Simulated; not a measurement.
**Pb: the effect of target pressure**

Pb:

```
Pb
1.0
     0.00000    2.47502    2.47502
     2.47502    0.00000    2.47502
     2.47502    2.47502    0.00000
Pb
1
Direct
  0.00000 0.00000 0.00000
```

Alike in all runs:

* Program: an electronic-structure code
* Task: relaxation of cell and atoms
* Functional: PBEsol
* Potentials or basis: built-in PAW
* Cutoff: 420 eV (not typed: the program's choice for these potentials)
* k mesh: 9 × 9 × 9
* Occupations: fermi-dirac, width 0.05 eV
* Spin: no spin polarisation

Each run relaxes the cell or the atoms first.

```tsv
target pressure	relaxed volume (Å³/atom)
0 GPa	29.94
2 GPa	28.85
5 GPa	?
10 GPa	25.92
20 GPa	23.70
30 GPa	22.21
```

Task: What does the run with target pressure 5 GPa give?

Result: Relaxed volume 27.57 Å³/atom.

Worked out: In Murnaghan's law V^(-B') rises as a straight line in P. The other rows fit best with B' = 4.2, V0 = 29.94 Å³/atom and B0 = 50 GPa, which gives 27.55 Å³/atom at 5 GPa, against the run's 27.57.

Caveats: the plane-wave basis is chosen anew once the cell has moved, so the energies of steps on either side of that aren't comparable; the PAW data sets come from PBE, with cores solved anew for the run's functional, which leaves a small shift of forces and pressure; the volume moved by over 15 % (some runs).

Runs at the PBE level aren't shown here.

Timing: 6 timed runs behind this (PBEsol cell relaxation) needed 1.8 to 2.6 s of wall time each (median 2.1 s), on 2 threads of Arm Neoverse V2. Launch command: `dft run input.yaml --threads 2 --pin off --max-ram 5632MiB --backend cpu --events-out ev --progress --plain --runs-dir out`. The hosts were shared, and the program was a development build.
